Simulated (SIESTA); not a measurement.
Runs of SIESTA 5.4.2 on CuPt. It takes space group R-3m (No. 166, trigonal). Conventional cell: a = 2.725 Å, b = 2.725 Å, c = 12.733 Å, α = 90.00°, β = 90.00°, γ = 120.00°. Around Pt (site symmetry -3m) lie 6 Cu at 2.64 Å and 6 Pt at 2.72 Å. Cu (site symmetry -3m) is surrounded by 6 Pt at 2.64 Å and 6 Cu at 2.72 Å. The cell comes from a database or a generator and needn't be the stable form of this composition.

```csv
task,level,potentials or basis,cell,k mesh,optimiser,force tolerance,stress tolerance (GPa),grid cutoff,gap on the mesh (eV),pressure (GPa),V0 of scaled cells (Å³/atom),B0 (GPa)
relaxation of cell and atoms,PBEsol,"PseudoDojo 0.4 standard (PBEsol files), DZP (energy shift 0.003 Ry; two zetas on semicore shells)",relaxed,8 × 8 × 8,Broyden,0.01 eV/Å,0.05,1200 Ry,none,0.0,-,-
equation of state,PBEsol,"PseudoDojo 0.4 standard (PBEsol files), DZP (energy shift 0.003 Ry; two zetas on semicore shells)",as given,11 × 11 × 11,-,-,-,800 Ry,-,-,13.49,(b)
band structure,PBEsol,"PseudoDojo 0.4 standard (PBEsol files), DZP (energy shift 0.003 Ry; two zetas on semicore shells)",as given,11 × 11 × 11,-,-,-,800 Ry,none,-2.4,-,-
equation of state,LDA,"PseudoDojo 0.4 standard (LDA files), DZP (energy shift 0.003 Ry; two zetas on semicore shells)",as given,11 × 11 × 11,-,-,-,800 Ry,-,-,13.16,(a)
band structure,LDA,"PseudoDojo 0.4 standard (LDA files), DZP (energy shift 0.003 Ry; two zetas on semicore shells)",as given,11 × 11 × 11,-,-,-,800 Ry,none,-8.4,-,-
```

Alike in all rows: no spin polarisation; smearing fermi-dirac 0.05 eV; energy shift 0.003 Ry.

Question: Fill in the values left out.

Answer: (a) 255; (b) 234.

Caveats: short orbitals over semicore shells can move pressures by several GPa; the basis of atomic orbitals isn't converged, which shifts pressures, moduli and gaps; the cell was scaled at fixed shape and fractional positions, which overstates the stiffness of a crystal with free parameters, most of all of layers and chains (some runs).

A k mesh can miss the band edges, and the runs leave out spin-orbit coupling on Pt.

A gap of «none» marks a metal or a gap under the smearing width.

Not every run made on this cell is shown here.

Wall times with 2 atoms in the input: LDA band structure, 2.2 min; PBEsol band structure, 2.5 min; PBEsol equation of state, 17 min; LDA equation of state, 18 min; PBEsol cell relaxation, 19 min. They ran on one thread of various Arm Neoverse and Intel Xeon processors. Launch command of the longest: `siesta CuPt.fdf > CuPt.out 2>&1`. This isn't a like-for-like benchmark. The hosts were shared with other jobs.
